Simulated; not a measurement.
How much do the gradients of Li4Be3As3BrO12 depend on the method?

Cell: a computed structure from the Materials Project (it need not be an observed phase), taken as it stands.

Space group P-43n (No. 218); a = 8.4137 Å.

```
site  Wyckoff  site symmetry       x       y       z
  Li       8e            .3.  0.1804  0.1804  0.1804
  Be       6d           -4..  0.2500  0.0000  0.5000
  As       6c           -4..  0.2500  0.5000  0.0000
  Br       2a            23.  0.0000  0.0000  0.0000
   O      24i              1  0.1441  0.1366  0.4097
```

One atom of each set is listed.

First run. All values are calculated (DFT, PBE, plane waves and PAW, scalar-relativistic, 420 eV cutoff, Γ-centred 3×3×3 k-points, Fermi–Dirac smearing 0.02 eV), not measured.

```json
{"site": "Li", "V_zz (10²¹ V/m²)": "0.036", "η": "0.00"}
{"site": "Be", "V_zz (10²¹ V/m²)": "-0.022", "η": "0.00"}
{"site": "As", "V_zz (10²¹ V/m²)": "-0.61", "η": "0.00"}
{"site": "O", "V_zz (10²¹ V/m²)": "13.54", "η": "0.31"}
```

Second run. The same atoms and settings, except that the functional is r2SCAN and the cutoff is 500 eV.

(1) Given the first result, estimate the second.

Results:

(1) 

```csv
site,V_zz,η,change of V_zz
Li,0.041,0.00,0.00
Be,-0.017,0.00,+0.01
As,-0.56,0.00,+0.05
O,13.82,0.29,+0.28
```

The largest change of V_zz is on O, from 13.54 to 13.82. In per cent, |V_zz| changes by -9 on As, +2 on O (all sites that start above 0.5). Sites without a gradient aren't listed.

For the first run: The largest force is 0.4 eV/Å, so the atoms aren't at the calculated equilibrium and relaxing them would move these values.
For the second run: At this cell the r2SCAN pressure is -6 GPa, so with r2SCAN the cell would shrink if it were relaxed. The entry's cell may itself be off. The largest force is 1.0 eV/Å, so the atoms aren't at the calculated equilibrium and relaxing them would move these values.

Time and hardware: of two timed runs behind this (inputs of 46 atoms), the shorter took 73 s of wall time and the longer 2.1 min, on one thread of Arm Neoverse V2. Launch command: `dft run input.yaml --threads 1 --pin off --max-ram 2560MiB --backend cpu --events-out ev --progress --plain --runs-dir out`. The hosts were shared with other jobs. The program was a development build.
